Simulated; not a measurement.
# Y3CuSiS7: gradients and densities at the nuclei, part 3 of 3

Wanted: quadrupolar parameters for every site of Y3CuSiS7, with a sense of how robust they are. The cell is a computed entry of the Materials Project. Planned: a single point, then r2SCAN, then a check of dispersion.

DFT, PBE, plane-wave PAW, default files, scalar-relativistic, as far as a step names no other. The steps go on from the part before.

### Step 4. A check on settings: hamiltonian.dispersion = d3bjatm

The input, input.yaml:

```yaml
crystal:
  lattice:
    - [9.9260240249, 0.0, 0.0]
    - [-4.9630120124, 8.5961889641, 0.0]
    - [0.0, 0.0, 5.707263]
  atoms:
    - { symbol: "Y", position: [0.35697499, 0.22883099, 0.243228] }
    - { symbol: "Y", position: [0.64302501, 0.77116901, 0.743228] }
    - { symbol: "Y", position: [0.871856, 0.64302501, 0.243228] }
    - { symbol: "Y", position: [0.22883099, 0.871856, 0.743228] }
    - { symbol: "Y", position: [0.128144, 0.35697499, 0.743228] }
    - { symbol: "Y", position: [0.77116901, 0.128144, 0.243228] }
    - { symbol: Si, position: [0.3333333333, 0.6666666667, 0.330881] }
    - { symbol: Si, position: [0.6666666667, 0.3333333333, 0.830881] }
    - { symbol: Cu, position: [0.0, 0.0, 0.202748] }
    - { symbol: Cu, position: [0.0, 0.0, 0.702748] }
    - { symbol: S, position: [0.16409699, 0.90656299, 0.218846] }
    - { symbol: S, position: [0.52301599, 0.10713199, 0.980848] }
    - { symbol: S, position: [0.6666666667, 0.3333333333, 0.460706] }
    - { symbol: S, position: [0.90656299, 0.742466, 0.718846] }
    - { symbol: S, position: [0.89286801, 0.415884, 0.980848] }
    - { symbol: S, position: [0.47698401, 0.89286801, 0.480848] }
    - { symbol: S, position: [0.10713199, 0.584116, 0.480848] }
    - { symbol: S, position: [0.09343701, 0.257534, 0.218846] }
    - { symbol: S, position: [0.742466, 0.83590301, 0.218846] }
    - { symbol: S, position: [0.3333333333, 0.6666666667, 0.960706] }
    - { symbol: S, position: [0.415884, 0.52301599, 0.480848] }
    - { symbol: S, position: [0.257534, 0.16409699, 0.718846] }
    - { symbol: S, position: [0.584116, 0.47698401, 0.980848] }
    - { symbol: S, position: [0.83590301, 0.09343701, 0.718846] }
kpoints:
  mp_grid: { grid: [4, 4, 5] }
scf:
  occupations: { method: fermi_dirac, width: 0.02 }
hamiltonian:
  xc: pbe
  pseudopotentials: { kind: paw }
  dispersion: d3bjatm
output:
  forces: true
  stress: true
  populations: true
  efg:
    quadrupole_moments_barn: { Cu: -0.22, S: -0.0694 }
    contact_densities: true
  write_density: true
  write_potential: true
  elf: true
  volumetric_format: npy
```

Launch:

```bash
$ dft run input.yaml --threads 1 --pin off --max-ram 2560MiB --backend cpu --events-out ev --progress --plain --runs-dir out
```

Standard output:

```text
Warning: RAYON_NUM_THREADS=1 ignored (pool sized by the plan → 1); use --threads N
Y: output.efg is read without spin–orbit coupling, which moves field gradients at and beside such atoms by some per cent and up to a factor of two; PAW files take it under magnetization.noncollinear and magnetization.spin_orbit
Engine: dft, aarch64-unknown-linux-gnu
Pseudopotentials: kind: paw
Pseudopotential: Y, paw, valence charge 11, recommended cutoff 420 eV (normal), Y.paw
Pseudopotential: Si, paw, valence charge 4, recommended cutoff 420 eV (normal), Si.paw
Pseudopotential: Cu, paw, valence charge 19, recommended cutoff 420 eV (normal), Cu.paw
Pseudopotential: S, paw, valence charge 6, recommended cutoff 420 eV (normal), S.paw
Functional definition: PBE
  parameter kappa = 0.804
  parameter beta = 0.06672455060314922
  exchange = pbe_x(kappa = kappa, mu = beta*pi^2/3)
  correlation = pbe_c(beta = beta)
Crystal: 24 atoms, lattice volume = 486.978 Å³
Basis set: ecut = 420 eV, 9559 PW (Γ), exchange–correlation on 144×144×80 points (8 copies of the dense FFT grid, shifted against one another)
Bands: 122, of which v1, the nominal top of the filled ones, is band 98 counted from 1 (97 counted from 0)
Symmetry: 6 space group operations
Space group: P63 (ITA 173), of the structure as read, at distance tolerance 7.9e-5 Å
k-points: 12 of 80 (time reversal used)
Non-local potential: Y, projectors of the file, l = 0: 3, l = 1: 2, l = 2: 2, l = 3: 1
Non-local potential: Si, projectors of the file, l = 0: 2, l = 1: 2, l = 2: 2
Non-local potential: Cu, projectors of the file, l = 0: 3, l = 1: 2, l = 2: 3, l = 3: 1
Non-local potential: S, projectors of the file, l = 0: 2, l = 1: 2, l = 2: 2
PAW form: soft (Blöchl's): semilocal exchange-correlation on the pseudo side does not see the compensation charge
PAW one-centre angular grid: Y, 590 points (default); XC on 64 Gauss nodes
PAW one-centre angular grid: Si, 110 points (default); XC on 64 Gauss nodes
PAW one-centre angular grid: Cu, 590 points (default); XC on 64 Gauss nodes
PAW one-centre angular grid: S, 110 points (default); XC on 64 Gauss nodes
Initial density: superposition of atomic densities (neutral atoms: chi_scale 0, normalization atom), corrected by the library's trained network
Initial wavefunctions: pseudopotential atomic-orbital guess
Functional: x = pbe(κ = 0.804, μ = 0.2195149727645171), c = pbe(β = 0.06672455060314922)
SCF iter   1: F=—  HF=-50288.096200 eV  |F-HF|=—  |Δ(HF+E_count)|=         —  Δρ=2.26e-3  dr2=1.76e-2  ethr=1.77e-3  ⟨swp⟩=7.2  Hψ=6306  notcnv=0  defer=13
preconditioner: auto → Resta (q_TF=auto, 2.344 Å⁻¹)  ε∞=6.5  [insulator: Δε(μ)=1.816 eV  Ē_g=8.207 eV  σ=0.020 eV  W_gap=1.00  n_scr=112 (ndim 8)  ℏωp=19.3 eV  f_vac=0.000  D(μ)=0.00/eV (n_scr^D=0)  ε∞_Penn≈6.5]
SCF iter   2: F=—  HF=-50288.099739 eV  |F-HF|=—  |Δ(HF+E_count)|=   3.54e-3  Δρ=1.23e-3  dr2=6.08e-3  ethr=8.96e-6  ⟨swp⟩=2.2  Hψ=2839  notcnv=0  defer=214
SCF iter   3: F=—  HF=-50288.103623 eV  |F-HF|=—  |Δ(HF+E_count)|=   3.88e-3  Δρ=8.61e-4  dr2=2.27e-3  ethr=3.10e-6  ⟨swp⟩=2.0  Hψ=2464  notcnv=0  defer=214
SCF iter   4: F=—  HF=-50288.103540 eV  |F-HF|=—  |Δ(HF+E_count)|=   8.25e-5  Δρ=2.04e-4  dr2=1.78e-4  ethr=1.16e-6  ⟨swp⟩=2.0  Hψ=2420  notcnv=0  defer=214
SCF iter   5: F=—  HF=-50288.103539 eV  |F-HF|=—  |Δ(HF+E_count)|=   1.34e-6  Δρ=6.04e-5  dr2=2.08e-5  ethr=9.06e-8  ⟨swp⟩=2.0  Hψ=1868  notcnv=0  defer=214
SCF iter   6: F=—  HF=-50288.103278 eV  |F-HF|=—  |Δ(HF+E_count)|=   2.61e-4  Δρ=1.44e-5  dr2=1.21e-6  ethr=1.06e-8  ⟨swp⟩=2.0  Hψ=1868  notcnv=0  defer=214
SCF iter   7: F=—  HF=-50288.103278 eV  |F-HF|=—  |Δ(HF+E_count)|=   5.76e-7  Δρ=6.20e-6  dr2=1.75e-7  ethr=6.15e-10  ⟨swp⟩=2.1  Hψ=1990  notcnv=0  defer=214
SCF iter   8: F=-50288.103278 eV  HF=-50288.103278 eV  |F-HF|=2.86e-9  |Δ(HF+E_count)|=   1.84e-8  Δρ=7.11e-7  dr2=3.73e-9  ethr=5.10e-11  ⟨swp⟩=13.8  Hψ=9927  notcnv=0
SCF 1 converged in 8 iterations: F = -50288.103278 eV  dr2 = 3.73e-9
SCF converged after 8 iterations
Free energy (F): -50288.103278 eV
Harris-Foulkes:  -50288.103278 eV  (|F-HF|=2.86e-9)
Internal energy: -50288.103278 eV  (E = F + TS)
E sigma→0 (E₀):  -50288.103278 eV
Fermi energy:    9.226958 eV
--- Per-component energies (eV) ---
  E_band       = -1570.569360
  E_kinetic    = 4018.347899
  E_local      = -20674.733084  (includes V_loc(G=0)·N_el)
  E_nonlocal   = 1528.773246
  E_hartree    = 8811.835749
  E_xc         = -2702.622426
  E_vxc        = -2761.355539  (∫ρ·V_xc dr)
  E_paw        = -29711.873766  (= ΣΔE_a)
  E_vpaw       = -1305.277856  (= ΣTr[D̂ρ^β])
  E_aug_tail   = 0.000612  (compensation charges beyond the density's cutoff)
  E_ewald      = -11549.623255
  E_disp       = -8.208255  (pairwise vdW)
  E_smearing   = -0.000000  (= −TS)
  E_closure    = -0.000000  (closes the sum)
  Σ components = -50288.103278   (vs F -50288.103278, Δ=0.00e0)
--- Forces (eV/Å), atoms counted from 1 ---
  atom   1  Y     -0.01776324    -0.00000068    -0.00023350
  atom   2  Y      0.01776324     0.00000068    -0.00023350
  atom   3  Y      0.00888103     0.01538376    -0.00023350
  atom   4  Y     -0.00888221     0.01538308    -0.00023350
  atom   5  Y     -0.00888103    -0.01538376    -0.00023350
  atom   6  Y      0.00888221    -0.01538308    -0.00023350
  atom   7  Si     0.00000000     0.00000000    -0.00885698
  atom   8  Si    -0.00000000    -0.00000000    -0.00885698
  atom   9  Cu    -0.00000000    -0.00000000     0.01827043
  atom  10  Cu     0.00000000     0.00000000     0.01827043
  atom  11  S     -0.02966122     0.01010771    -0.03423619
  atom  12  S     -0.00518985    -0.04315567     0.03920567
  atom  13  S     -0.00000000    -0.00000000    -0.02362489
  atom  14  S     -0.00607708     0.03074123    -0.03423619
  atom  15  S      0.03996884     0.01708330     0.03920567
  atom  16  S      0.00518985     0.04315567     0.03920567
  atom  17  S     -0.03996884    -0.01708330     0.03920567
  atom  18  S      0.00607708    -0.03074123    -0.03423619
  atom  19  S      0.02358414     0.02063352    -0.03423619
  atom  20  S      0.00000000     0.00000000    -0.02362489
  atom  21  S      0.03477899    -0.02607238     0.03920567
  atom  22  S     -0.02358414    -0.02063352    -0.03423619
  atom  23  S     -0.03477899     0.02607238     0.03920567
  atom  24  S      0.02966122    -0.01010771    -0.03423619
  max |Σ_I F_I| component: 7.02e-6 eV/Å
--- Stress (GPa, compression-positive) ---
       -2.848777      -0.000000       0.000000
        0.000000      -2.848777       0.000000
        0.000000      -0.000000      -2.748934
  P = ⅓ Tr σ = -2.8155 GPa (-28.155 kbar)
--- PAW observables at the nuclei: V_zz in 10²¹ V/m², potentials from the cell's mean, atoms counted from 1 ---
  atom   1  Y  V_zz =    -5.102061   η = 0.7942   by run symmetry: allowed
            electrostatic potential = -5713.156065 V   contact ρ = 443887.952499 e/Å³
  atom   2  Y  V_zz =    -5.102061   η = 0.7942   by run symmetry: allowed
            electrostatic potential = -5713.156065 V   contact ρ = 443887.952499 e/Å³
  atom   3  Y  V_zz =    -5.102061   η = 0.7942   by run symmetry: allowed
            electrostatic potential = -5713.156065 V   contact ρ = 443887.952501 e/Å³
  atom   4  Y  V_zz =    -5.102061   η = 0.7942   by run symmetry: allowed
            electrostatic potential = -5713.156065 V   contact ρ = 443887.952501 e/Å³
  atom   5  Y  V_zz =    -5.102061   η = 0.7942   by run symmetry: allowed
            electrostatic potential = -5713.156065 V   contact ρ = 443887.952501 e/Å³
  atom   6  Y  V_zz =    -5.102061   η = 0.7942   by run symmetry: allowed
            electrostatic potential = -5713.156065 V   contact ρ = 443887.952501 e/Å³
  atom   7  Si V_zz =    -0.929703   η = 0.0000   by run symmetry: allowed
            electrostatic potential = -1359.177679 V   contact ρ = 12808.813388 e/Å³
  atom   8  Si V_zz =    -0.929703   η = 0.0000   by run symmetry: allowed
            electrostatic potential = -1359.177679 V   contact ρ = 12808.813388 e/Å³
  atom   9  Cu V_zz =    +7.118017   η = 0.0000   by run symmetry: allowed   C_q = -37.8648 MHz
            electrostatic potential = -3755.748202 V   contact ρ = 147557.833169 e/Å³
  atom  10  Cu V_zz =    +7.118017   η = 0.0000   by run symmetry: allowed   C_q = -37.8648 MHz
            electrostatic potential = -3755.748202 V   contact ρ = 147557.833169 e/Å³
  atom  11  S  V_zz =    +2.546319   η = 0.9519   by run symmetry: allowed   C_q = -4.2729 MHz
            electrostatic potential = -1635.351674 V   contact ρ = 19765.786193 e/Å³
  atom  12  S  V_zz =    +9.624522   η = 0.1674   by run symmetry: allowed   C_q = -16.1508 MHz
            electrostatic potential = -1635.279732 V   contact ρ = 19766.831512 e/Å³
  atom  13  S  V_zz =    +9.573035   η = 0.0000   by run symmetry: allowed   C_q = -16.0644 MHz
            electrostatic potential = -1635.187215 V   contact ρ = 19766.550237 e/Å³
  atom  14  S  V_zz =    +2.546319   η = 0.9519   by run symmetry: allowed   C_q = -4.2729 MHz
            electrostatic potential = -1635.351674 V   contact ρ = 19765.786193 e/Å³
  atom  15  S  V_zz =    +9.624522   η = 0.1674   by run symmetry: allowed   C_q = -16.1508 MHz
            electrostatic potential = -1635.279732 V   contact ρ = 19766.831511 e/Å³
  atom  16  S  V_zz =    +9.624522   η = 0.1674   by run symmetry: allowed   C_q = -16.1508 MHz
            electrostatic potential = -1635.279732 V   contact ρ = 19766.831512 e/Å³
  atom  17  S  V_zz =    +9.624522   η = 0.1674   by run symmetry: allowed   C_q = -16.1508 MHz
            electrostatic potential = -1635.279732 V   contact ρ = 19766.831511 e/Å³
  atom  18  S  V_zz =    +2.546319   η = 0.9519   by run symmetry: allowed   C_q = -4.2729 MHz
            electrostatic potential = -1635.351674 V   contact ρ = 19765.786193 e/Å³
  atom  19  S  V_zz =    +2.546319   η = 0.9519   by run symmetry: allowed   C_q = -4.2729 MHz
            electrostatic potential = -1635.351674 V   contact ρ = 19765.786193 e/Å³
  atom  20  S  V_zz =    +9.573035   η = 0.0000   by run symmetry: allowed   C_q = -16.0644 MHz
            electrostatic potential = -1635.187215 V   contact ρ = 19766.550237 e/Å³
  atom  21  S  V_zz =    +9.624522   η = 0.1674   by run symmetry: allowed   C_q = -16.1508 MHz
            electrostatic potential = -1635.279732 V   contact ρ = 19766.831511 e/Å³
  atom  22  S  V_zz =    +2.546319   η = 0.9519   by run symmetry: allowed   C_q = -4.2729 MHz
            electrostatic potential = -1635.351674 V   contact ρ = 19765.786193 e/Å³
  atom  23  S  V_zz =    +9.624522   η = 0.1674   by run symmetry: allowed   C_q = -16.1508 MHz
            electrostatic potential = -1635.279732 V   contact ρ = 19766.831511 e/Å³
  atom  24  S  V_zz =    +2.546319   η = 0.9519   by run symmetry: allowed   C_q = -4.2729 MHz
            electrostatic potential = -1635.351674 V   contact ρ = 19765.786193 e/Å³
--- Band table (eV; the first three rows and the last of 12) ---
  k-point 0: bands = ["-103.2332", "-103.2324", "-60.6583", "-60.6583", "-60.6572", "-60.6572", "-60.5484", "-60.5343", "-34.0137", "-34.0116", "-34.0116", "-34.0089", "-34.0089", "-34.0080", "-14.0539", "-14.0460", "-14.0460", "-14.0377", "-14.0268", "-14.0268", "-14.0194", "-14.0050", "-14.0050", "-13.9981", "-13.9893", "-13.9893", "-13.9852", "-13.9673", "-13.9673", "-13.9591", "-13.9591", "-13.9512", "-5.6977", "-5.3222", "-4.0334", "-4.0334", "-4.0309", "-3.8600", "-3.8600", "-3.7038", "-3.6415", "-3.4458", "-3.4458", "-3.3861", "-3.2972", "-3.2972", "1.3479", "1.6871", "2.9375", "3.3493", "3.6974", "3.6974", "4.0293", "4.0293", "4.0459", "4.3605", "4.5703", "4.5703", "4.5765", "4.6878", "4.6878", "4.8985", "4.8985", "5.1277", "5.1534", "5.1534", "5.2705", "5.2705", "5.7906", "5.7906", "5.9585", "5.9595", "5.9595", "5.9616", "5.9616", "6.0049", "6.2914", "6.4344", "6.4344", "6.4468", "6.4468", "6.5481", "6.7896", "6.7896", "6.8978", "6.9185", "6.9185", "7.2238", "7.2238", "7.2315", "7.2315", "7.4104", "7.8179", "7.8949", "7.8949", "7.8965", "8.2373", "8.2373", "10.6733", "10.7190", "10.7190", "11.1136", "11.3120", "11.3975", "11.3975", "11.5852", "11.5852", "11.6869", "11.7258", "12.0900", "12.1384", "12.1384", "12.3171", "12.3310", "12.3310", "12.4334", "12.4334", "12.6212", "12.6212", "12.7769", "12.8364", "12.8433"]
  k-point 1: bands = ["-103.2332", "-103.2325", "-60.6582", "-60.6582", "-60.6574", "-60.6574", "-60.5470", "-60.5356", "-34.0132", "-34.0114", "-34.0113", "-34.0092", "-34.0091", "-34.0086", "-14.0631", "-14.0537", "-14.0478", "-14.0396", "-14.0341", "-14.0209", "-14.0181", "-14.0159", "-13.9990", "-13.9973", "-13.9868", "-13.9845", "-13.9815", "-13.9679", "-13.9672", "-13.9624", "-13.9576", "-13.9481", "-5.5982", "-5.2676", "-3.9928", "-3.9925", "-3.9924", "-3.8730", "-3.8340", "-3.8204", "-3.7410", "-3.4703", "-3.4436", "-3.4222", "-3.3312", "-3.2857", "1.3168", "1.7439", "3.3534", "3.5032", "3.5217", "3.7818", "3.8383", "4.0738", "4.1277", "4.1826", "4.3389", "4.3595", "4.3741", "4.4230", "4.9284", "5.0005", "5.0404", "5.1315", "5.3384", "5.3522", "5.3874", "5.4770", "5.7031", "5.7203", "5.7288", "5.7370", "5.9489", "6.0156", "6.0234", "6.0849", "6.3381", "6.4040", "6.4078", "6.4679", "6.5568", "6.6943", "6.8405", "6.8500", "6.8986", "6.9053", "6.9408", "7.0562", "7.1950", "7.2259", "7.2662", "7.3259", "7.3398", "7.7142", "7.8949", "8.0112", "8.0325", "8.3230", "10.7340", "10.8378", "10.8815", "10.9099", "11.2229", "11.3920", "11.4352", "11.4627", "11.4773", "11.6206", "11.7330", "11.9099", "11.9653", "12.0555", "12.1984", "12.2883", "12.2928", "12.3753", "12.5344", "12.6678", "12.7142", "12.8325", "12.8709", "12.8803"]
  k-point 2: bands = ["-103.2329", "-103.2327", "-60.6580", "-60.6580", "-60.6576", "-60.6576", "-60.5435", "-60.5391", "-34.0117", "-34.0107", "-34.0105", "-34.0100", "-34.0099", "-34.0097", "-14.0717", "-14.0660", "-14.0517", "-14.0457", "-14.0407", "-14.0353", "-14.0062", "-14.0060", "-14.0001", "-13.9970", "-13.9821", "-13.9797", "-13.9789", "-13.9720", "-13.9697", "-13.9686", "-13.9512", "-13.9443", "-5.3592", "-5.2040", "-4.1319", "-4.0907", "-3.8960", "-3.8941", "-3.8170", "-3.8085", "-3.7272", "-3.5505", "-3.4657", "-3.4061", "-3.3926", "-3.3235", "1.4059", "1.6335", "3.4747", "3.6095", "3.7481", "3.8909", "3.9573", "3.9651", "4.1024", "4.1511", "4.2077", "4.3074", "4.3701", "4.6132", "4.9628", "5.0396", "5.0871", "5.1559", "5.3451", "5.3635", "5.3706", "5.4656", "5.5536", "5.6200", "5.7411", "5.7673", "5.9468", "5.9761", "6.0849", "6.1327", "6.2172", "6.2468", "6.3251", "6.4050", "6.4666", "6.5467", "6.7076", "6.8540", "6.8563", "6.8940", "6.9059", "6.9961", "7.1205", "7.2077", "7.3496", "7.3741", "7.4203", "7.5404", "7.8409", "7.8622", "8.1933", "8.3160", "10.8388", "11.0671", "11.1090", "11.1329", "11.1636", "11.2373", "11.4466", "11.4555", "11.5208", "11.5529", "11.6530", "11.7555", "11.8337", "12.1484", "12.1632", "12.2067", "12.2231", "12.3130", "12.3401", "12.5454", "12.6217", "12.7026", "12.7916", "12.8868"]
  k-point 11: bands = ["-103.2329", "-103.2327", "-60.6580", "-60.6580", "-60.6576", "-60.6576", "-60.5435", "-60.5391", "-34.0113", "-34.0110", "-34.0108", "-34.0101", "-34.0098", "-34.0095", "-14.0707", "-14.0651", "-14.0470", "-14.0394", "-14.0365", "-14.0304", "-14.0132", "-14.0086", "-14.0051", "-13.9984", "-13.9911", "-13.9885", "-13.9786", "-13.9737", "-13.9642", "-13.9602", "-13.9517", "-13.9448", "-5.2937", "-5.2426", "-4.1345", "-4.1234", "-4.0443", "-3.8659", "-3.8499", "-3.8053", "-3.6205", "-3.5245", "-3.4454", "-3.4102", "-3.3631", "-3.3317", "1.4708", "1.5447", "3.3556", "3.4613", "3.6563", "3.6767", "3.9458", "4.0064", "4.2101", "4.2590", "4.4077", "4.4688", "4.6065", "4.6842", "4.8623", "4.9495", "5.1240", "5.1704", "5.3020", "5.3624", "5.4012", "5.4441", "5.5560", "5.6382", "5.7270", "5.8238", "5.8510", "5.9144", "5.9980", "6.0722", "6.1422", "6.2422", "6.4315", "6.5321", "6.5637", "6.6711", "6.6886", "6.7578", "6.8835", "6.9628", "7.0241", "7.0858", "7.1096", "7.2236", "7.3160", "7.3696", "7.4103", "7.4657", "7.7784", "7.7873", "8.0483", "8.1037", "10.7463", "10.7960", "10.9392", "11.2032", "11.2763", "11.3816", "11.4049", "11.5432", "11.6005", "11.6421", "11.7018", "11.8733", "11.9655", "12.0215", "12.1119", "12.1627", "12.2530", "12.3071", "12.4359", "12.4691", "12.5131", "12.6339", "12.7466", "12.7894"]
--- Löwdin populations: 24 sites ---
  site symbol       q [e]
     0      Y     10.2715
     1      Y     10.2715
     2      Y     10.2715
     3      Y     10.2715
     4      Y     10.2715
     5      Y     10.2715
     6     Si      3.2913
     7     Si      3.2913
     8     Cu     18.3945
     9     Cu     18.3945
    10      S      6.4923
    11      S      6.3411
    12      S      6.3809
    13      S      6.4923
    14      S      6.3411
    15      S      6.3411
    16      S      6.3411
    17      S      6.4923
    18      S      6.4923
    19      S      6.3809
    20      S      6.3411
    21      S      6.4923
    22      S      6.3411
    23      S      6.4923
  spilling = 0.006311 (of n_electrons = 196.000000)
```

Run time: 2.3 min. Hardware: 1 thread of Arm Neoverse V1, shared host; peak memory 1 GiB.

The run ends with gap on the mesh 1.82 eV, largest force 0.059 eV/Å, pressure -2.8 GPa.

Against step 2 (V_zz in 10²¹ V/m²):

| site | atoms | V_zz, PBE | V_zz, dispersion d3bjatm | η, PBE | η, dispersion d3bjatm |
| --- | --- | --- | --- | --- | --- |
| Y | 1, 2, 3, … | -5.10 | -5.10 | 0.79 | 0.79 |
| Si | 7, 8 | -0.93 | -0.93 | 0.00 | 0.00 |
| Cu | 9, 10 | 7.12 | 7.12 | 0.00 | 0.00 |
| S11 | 11, 14, 18, … | 2.55 | 2.55 | 0.95 | 0.95 |
| S12 | 12, 15, 16, … | 9.62 | 9.62 | 0.17 | 0.17 |
| S13 | 13, 20 | 9.57 | 9.57 | 0.00 | 0.00 |

The sizes of the gradients above 0.15 moved by less than 0.1 % at any site. An added dispersion term adds to energy, forces and stress but leaves the density alone.

### Step 5. From gradients to spectra (values of step 2)

³³S (I = 3/2, Q = -69.40 mb) at 28.2 T, Larmor frequency 92.3 MHz. Second-order quadrupolar shifts of the central transition; chemical shifts are not computed, so all sites share one zero.

| site | count | C_Q (MHz) | η | ν_Q (MHz) | δ_QIS (ppm) |
| --- | --- | --- | --- | --- | --- |
| S11 | 6 | -4.27 | 0.95 | 2.14 | -69.8 |
| S12 | 6 | -16.2 | 0.17 | 8.08 | -773.2 |
| S13 | 2 | -16.1 | 0.00 | 8.03 | -757.9 |

³³S central transition, static powder:

kHz, intensity and a bar:
```
   -291.3          1 
   -256.3          9 ###
   -221.3         20 ######
   -186.2         18 #####
   -151.2         13 ####
   -116.2         11 ###
    -81.2         10 ###
    -46.1         16 #####
    -11.1        100 ##############################
     23.9         24 #######
     58.9          9 ###
     94.0         13 ####
    129.0         17 #####
    164.0          1
```

### Step 6. Outcome

The summary covers parts 1 to 3.

| quantity | value |
| --- | --- |
| state (step 2) | gap on the mesh 1.82 eV, largest force 0.054 eV/Å, pressure -0.2 GPa |
| V_zz by site, step 2 (10²¹ V/m²) | Y -5.10, Si -0.93, Cu 7.12, S11 2.55, S12 9.62, S13 9.57 |
| largest C_Q in size, step 2 | 37.9 MHz, ⁶³Cu at Cu |
| step 3 (functional r2SCAN) against step 2 | 1.3 % in the median, 24 % at the site that moves most (small gradients counted from 0.15; Cu, 7.12 to 8.80), with a change of sign at S11 (η is near 1 before and after, so this only swaps two nearly equal components) |
| step 4 (hamiltonian.dispersion = d3bjatm) against step 2 | less than 0.1 % at any site |

In words: The largest gradient sits at S12 (1 Si at 2.15 Å; also 3 Y at 2.80–3.00 Å). Going from PBE to r2SCAN moves the gradients by up to 24 % in size at the worst site (1.3 % in the median). At 28.2 T the ³³S line of the largest coupling listed spans about 420 kHz, too broad for magic-angle spinning to narrow; it calls for wide-line methods. Semilocal functionals underestimate gradients at Cu(I), in Cu₂O by a fifth to nearly a half. The program warns that gradients near heavy atoms lack spin–orbit coupling.
